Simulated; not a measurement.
# WO3 (Pm-3m): notebook, part 2 of 2

The steps go on from the part before.

## Step 3: Band structure, PBE0

Input file input:

```
crystal:
  lattice:
    - [3.80620475, 0.0, 0.0]
    - [0.0, 3.80620475, 0.0]
    - [0.0, 0.0, 3.80620475]
  atoms:
    - { symbol: W, position: [0.0, 0.0, 0.0] }
    - { symbol: O, position: [0.5, 0.0, 0.0] }
    - { symbol: O, position: [0.0, 0.5, 0.0] }
    - { symbol: O, position: [0.0, 0.0, 0.5] }
hamiltonian:
  xc: pbe0
  pseudopotentials: { kind: paw }
kpoints:
  mp_grid: { grid: [6, 6, 6] }
  band_path:
    path:
      - [[0.0, 0.0, 0.0], [0.0, 0.5, 0.0], [0.5, 0.5, 0.0], [0.0, 0.0, 0.0], [0.5, 0.5, 0.5], [0.0, 0.5, 0.0]]
      - [[0.5, 0.5, 0.0], [0.5, 0.5, 0.5]]
    npoints: 4
scf:
  occupations: { method: fermi_dirac, width: 0.05 }
  n_extra_bands: 10
output:
  forces: true
  stress: true
  eigenvalues: true
  fatbands: false
  write_density: true
  write_potential: true
  elf: true
  volumetric_format: npy
```

Potentials or basis: built-in PAW.

What it wrote:

```text
Warning: output.stress: scf.convergence.dr2_threshold = 1e-7 eV (the SCF's general default) is looser than the 4e-10 eV advised for a printed stress (1e-10 eV for each atom of the cell: 4). What an SCF threshold leaves in a stress goes as its square root, and in the free energy as the threshold itself, and one threshold admits the most on a small cell: of the crystals measured, under no hybrid functional and no lock of the moments, on runs that ended without the residual-converged pass, on stresses that held no estimate of that error, the worst erred by over 100 MPa in a component at 1e-7 eV an atom and by under 5 at 1e-10. Set scf.convergence.dr2_threshold to 4e-10 eV or tighter. The threshold is an SCF's pass mark: one that does not reach it within its budget of iterations ends unconverged, or closes short of it on a stop that the run arms, and scf.convergence.dr2_threshold's page says what that costs each kind of run
Warning: output.stress: scf.exx.energy_threshold = 1e-6 eV is looser than the 4e-8 eV advised for a stress under a hybrid functional (1e-8 eV for each atom of the cell: 4). Every SCF of the exchange loop can meet its threshold on dr2 while the loop round them stops early: no threshold on dr2 bounds what that leaves in the stress. Set scf.exx.energy_threshold to 4e-8 eV or tighter. The threshold is the loop's pass mark: a loop that does not reach it within its budget of cycles ends unconverged, and scf.exx.energy_threshold's page has the law
scf.n_extra_bands = 10 over 16 filled bands (N_el = 32.0): the run solves 26 bands
GPUs: using 1 of 1 available (devices: 1).
Engine: dft, x86_64-unknown-linux-gnu
Pseudopotentials: kind: paw
Pseudopotential: W, paw, valence charge 14, recommended cutoff 420 eV (normal), W.paw
Pseudopotential: O, paw, valence charge 6, recommended cutoff 420 eV (normal), O.paw
Functional definition: PBE0
  parameter a = 0.25
  parameter kappa = 0.804
[... 89 lines left out ...]
  E_core_change = -3.016239  (= ΣΔE_core)
  E_smearing   = -0.000000  (= −TS)
  E_closure    = 0.000001  (closes the sum)
  Σ components = -12085.830152   (vs F -12085.830152, Δ=0.00e0)
--- Forces (eV/Å), atoms counted from 1 ---
  atom   1  W     -0.00000000     0.00000000     0.00000000
  atom   2  O     -0.00000000    -0.00000000     0.00000000
  atom   3  O      0.00000000    -0.00000000    -0.00000000
  atom   4  O      0.00000000    -0.00000000    -0.00000000
  max |Σ_I F_I| component: 5.05e-29 eV/Å
--- Stress (GPa, compression-positive) ---
       -4.844851       0.000000      -0.000000
       -0.000000      -4.844851       0.000000
        0.000000       0.000000      -4.844851
  P = ⅓ Tr σ = -4.8449 GPa (-48.449 kbar)
--- Band table (eV; the first three rows and the last of 20) ---
  k-point 0: bands = ["-73.8959", "-36.6378", "-36.6378", "-36.6378", "-15.5743", "-14.7509", "-14.7509", "1.2285", "1.2285", "1.2285", "3.4226", "3.4226", "3.4226", "3.5613", "3.5613", "3.5613", "7.0301", "7.0301", "7.0301", "12.2988", "12.2988", "13.7241", "21.4720", "21.4720", "21.6339", "24.2475"]
  k-point 1: bands = ["-73.8958", "-36.6598", "-36.6359", "-36.6359", "-15.4476", "-14.7450", "-14.5199", "0.2414", "1.1911", "1.1911", "2.6678", "2.6678", "2.7959", "3.3241", "3.5198", "3.5198", "7.0456", "8.2408", "8.2408", "12.3027", "13.5940", "14.3168", "20.6732", "21.9267", "22.0468", "24.1309"]
  k-point 2: bands = ["-73.8957", "-36.7037", "-36.6324", "-36.6324", "-15.3111", "-14.7333", "-13.8345", "-1.9553", "1.0016", "1.0016", "1.8686", "1.8686", "2.1816", "3.1414", "3.5280", "3.5280", "7.0765", "10.0650", "10.0650", "12.3104", "14.8920", "15.9895", "19.2496", "22.9815", "23.3315", "24.0000"]
  k-point 19: bands = ["-73.8946", "-36.7108", "-36.7108", "-36.7108", "-13.3085", "-13.3085", "-13.3085", "-3.1891", "-3.1891", "-2.5571", "-1.2306", "-1.2306", "-1.2306", "4.6203", "4.6203", "4.6203", "12.5207", "12.5207", "12.5207", "15.9923", "19.9689", "19.9689", "20.9840", "20.9840", "20.9840", "22.3872"]
```

bands.tsv:

```text
# k_distance	band_0	band_1	band_2	band_3	band_4	band_5	band_6	band_7	band_8	band_9	band_10	band_11	band_12	band_13	band_14	band_15	band_16	band_17	band_18	band_19	band_20	band_21	band_22	band_23	band_24	band_25
[... 40 lines left out ...]
6.033975	-79.730743	-42.547951	-42.547951	-42.534119	-19.441510	-19.150041	-19.150041	-9.027150	-8.765575	-7.986720	-7.081380	-6.873395	-6.873395	-1.370716	-1.370716	-1.217605	6.355556	6.355556	6.680208	10.354952	13.289000	14.130154	14.801139	14.801139	15.418892	16.482414
6.240322	-79.730662	-42.546855	-42.546855	-42.546855	-19.144639	-19.144639	-19.144639	-9.025161	-9.025161	-8.393238	-7.066690	-7.066690	-7.066690	-1.215751	-1.215751	-1.215751	6.684600	6.684600	6.684600	10.156232	14.132775	14.132775	15.147920	15.147920	15.147920	16.551126
```

rho_z.tsv:

```text
# z_ang	rho[e/angstrom^3]
# format = dft-planar-average/11
# lattice	3.806204750	0.000000000	0.000000000
# lattice	0.000000000	3.806204750	0.000000000
# lattice	0.000000000	0.000000000	3.806204750
# sites	4
# site	74	0.000000000	0.000000000	0.000000000
# site	8	1.903102375	0.000000000	0.000000000
# site	8	0.000000000	1.903102375	0.000000000
# site	8	0.000000000	0.000000000	1.903102375
0.000000	1.625010e0
0.140971	1.542646e0
0.281941	1.304126e0
0.422912	9.646875e-1
0.563882	6.311955e-1
0.704853	3.850278e-1
[... 19 lines left out ...]
3.524264	1.304126e0
3.665234	1.542646e0
```

Run time: 1.9 min. Hardware: 1 × NVIDIA H100 80GB HBM3 with 2 threads of AMD EPYC 7R13 (Zen 3), shared host; peak memory 2.8 GiB.

Results:

```
Free energy             : -12085.8302 eV
Pressure                : -4.8 GPa
Band gap on the k mesh  : 2.41 eV, indirect (least direct gap 3.47 eV)
Band gap along the path : 2.41 eV, indirect (least direct gap 3.47 eV)
```

Levels at the corners of the path, in eV from the valence-band top:
| point | band 14 | band 15 | band 16 | band 17 | band 18 | band 19 |
| --- | --- | --- | --- | --- | --- | --- |
| Γ | -1.06 | -1.06 | -1.06 | 2.41 | 2.41 | 2.41 |
| X | -1.57 | -1.09 | -1.09 | 2.47 | 6.28 | 6.28 |
| M | -2.05 | -2.05 | -0.01 | 6.31 | 6.31 | 7.87 |
| Γ | -1.06 | -1.06 | -1.06 | 2.41 | 2.41 | 2.41 |
| R | 0.00 | 0.00 | 0.00 | 7.90 | 7.90 | 7.90 |
| X | -1.57 | -1.09 | -1.09 | 2.47 | 6.28 | 6.28 |
| M | -2.05 | -2.05 | -0.01 | 6.31 | 6.31 | 7.87 |
| R | 0.00 | 0.00 | 0.00 | 7.90 | 7.90 | 7.90 |

Caveat: the pressure holds a Pulay correction of +0.5 GPa for the finite cutoff; spin-orbit coupling is left out, which moves the levels of the heavy elements; the PAW data sets come from PBE, with cores solved anew for the run's functional, which leaves a small shift of forces and pressure; the thresholds are loose for stress.
